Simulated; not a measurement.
## CuCl: from pressures at one cell to lattice constants

```xyz
2
Lattice="0.0000 2.5559 2.5559 2.5559 0.0000 2.5559 2.5559 2.5559 0.0000" Properties=species:S:1:pos:R:3 pbc="T T T"
Cu    0.0000    0.0000    0.0000
Cl    2.5559    2.5559    2.5559
```

Structure from Materials Project entry mp-571386 (possibly hypothetical), not relaxed further.

All-electron LAPW, scalar-relativistic.

Numerical set-up: a Γ-centred 9×9×9 k mesh, Fermi–Dirac smearing of 0.02 eV, basis error target 0.5 meV/atom, no spin polarisation.

With r²SCAN, a Birch–Murnaghan fit over five volumes gives V0 = 16.39 Å³/atom, B0 = 66.9 GPa and B0′ = 4.95. At the listed cell (16.70 Å³/atom) the functionals give these pressures:

| functional | P (GPa) |
| --- | --- |
| r²SCAN | -1.20 |
| LDA | -7.41 |
| PBEsol | -4.09 |
| PBE | 0.95 |

Problem. Taking the stiffness at this cell, B = B0 + B0′P = 61.0 GPa, to hold for all functionals, estimate each one's zero-pressure volume for this shape.

Solution. Murnaghan's form from the cell, V0 = V (1 − B0′P/B)^(−1/B0′), gives PBEsol 15.76, PBE 16.97 Å³/atom, against 16.39 for r²SCAN; in length, PBEsol -1.3 %, PBE +1.2 % from r²SCAN. Each functional's own stiffness differs, by 20 to 30 % at times, and the shifts of volume are uncertain by as much. LDA lies too far from zero pressure for this estimate.

Problem. A second PBE run at V/V(cell) = 1.04 gives -1.26 GPa. Use both PBE points to improve its estimate.

Solution. The mean modulus over that step is −ΔP/Δln V = 56 GPa. A Murnaghan curve with the same B0′ through both points has B0 = 57 GPa and V0 = 16.97 Å³/atom, which confirms the first estimate of 16.97.

Time and hardware: 8 timed runs behind this (inputs of 2 atoms) took 5 to 8 s of wall time each (median 6.2 s), on one thread of Intel Xeon 6975P-C (Granite Rapids), where recorded. Launch command of the longest: `dft run input.yaml --threads 1 --pin off --max-ram 2048MiB --backend cpu --events-out ev --progress --plain --runs-dir out`. Some hosts were shared with other jobs. The program was a development build.
